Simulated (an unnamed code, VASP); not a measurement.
InSe in VASP and in the unnamed code

```
In Se
1.0
     5.93931   -2.06859    0.10192
     5.93931    2.06859    0.10192
    -1.67316    0.00000    4.19001
In Se
2 2
Direct
  0.11491 0.11491 0.97858
  0.88509 0.88509 0.02142
  0.34676 0.34676 0.36607
  0.65324 0.65324 0.63393
```

The cell comes from a database or a generator and needn't be the stable form of this composition.

Alike in both runs: functional PBE; dispersion D3(BJ); k mesh 8 × 8 × 6; occupations gaussian, width 0.02 eV; no spin polarisation.

The unnamed code relaxed the structure, and its values are those at the end. VASP's run is a single point on that final structure, the one shown.

|  | VASP | unnamed code |
| --- | --- | --- |
| version | VASP 6.6.1 | unnamed code |
| potentials or method | VASP PAW PBE potentials, release 64 (In_d, Se) | scalar-relativistic, plane waves, PAW |
| plane-wave cutoff (eV) | 520 | 420 |
| valence electrons in the cell | 38 | 58 |

The unnamed code gave:

```
gap on the k mesh at the Fermi level (eV) : 0.59
least direct gap on the mesh (eV)         : 1.08
pressure (GPa)                            : 0.0
rms of the force components (eV/Å)        : 0.000
```

Task: What did VASP give for the same quantities?

Result: gap on the k mesh at the Fermi level (eV): 0.58; least direct gap on the mesh (eV): 1.08; pressure (GPa): 0.0; rms of the force components (eV/Å): 0.006.

The two sets of potentials don't hold the same shells in valence.

Caveats: spin-orbit coupling is left out, which moves the levels of the heavy elements. A k mesh can miss the band edges. PBE gaps usually lie below the measured ones, often by a third to a half.

Cost of the runs:

|  | VASP | unnamed code |
| --- | --- | --- |
| wall time | not given | 29 s |
| run on | 1 core | 8 threads |
| processor | Intel Xeon Platinum 8488C (Sapphire Rapids) | not recorded |
| launch command | `mpirun -np 1 vasp_std > vasp.out` | `dft run input.yaml --threads 8 --pin off --max-ram 22528MiB --backend cpu --events-out ev --progress --plain --runs-dir out` |

Each run was timed once on a shared host, so it is rough. The unnamed code's time covers its whole relaxation, of 10 steps. The unnamed code was a development build. These times show the scale of the cost.
